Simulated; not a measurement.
**GaAs: moving Ga off its site**

GaAs, F-43m, a = 5.745 Å. The program: PBE, PAW, 420 eV, Γ-centred 10×10×10 mesh on 2 atoms, Gaussian smearing 0.03 eV; no spin polarisation.

```yaml
crystal:
  lattice:
    - [0.00000, 2.87269, 2.87269]
    - [2.87269, 0.00000, 2.87269]
    - [2.87269, 2.87269, 0.00000]
  atoms:
    - { symbol: Ga, position: [0.00000, 0.00000, 0.00000] }
    - { symbol: As, position: [0.75000, 0.75000, 0.75000] }
```

Atom 1 (Ga) moves by x along the unit vector (0.000, 0.000, 1.000), with its periodic images; all else is held. y is the free energy of the cell over the start, F the force along the path summed over the moved atoms. Symmetry makes y even in x.

```
  x (Å) y (meV) F (eV/Å)
-0.5000    947.4      3.38
-0.2500    256.1      2.00
 0.0000      0.0      0.00
 0.0625        ?         ?
 0.1250     65.1     -1.04
 0.1875    145.5     -1.53
 0.3125    394.5     -2.42
 0.3750    558.0     -2.80
 0.4375    743.9     -3.13
```

Problem. Fit y = c2 x² + c4 x⁴ to the energies of the other rows, give the force constant, and predict energy and force of the missing row.

Solution. Least squares on the rows shown. y = 4199.0 x² − 1636.8 x⁴. The force constant is 2 c2 = 8.40 eV/Å² (for all images moving together, not for a lone atom). With two atoms in a cubic cell this is the optical mode at Γ without the LO field: ω = 521.5 √(2 c2/μ) = 251 cm⁻¹ for μ = 36.11 u. The force −dy/dx at the missing row is -0.52 eV/Å (computed -0.52). At x = 0.0625 the fit asked for gives 16.4 meV. The run gave 16.4 meV, the same to the digits shown.

Cost: 9 runs of about 1.3 core-minutes in all, on Intel Xeon Platinum 8375C (Ice Lake) (shared hosts).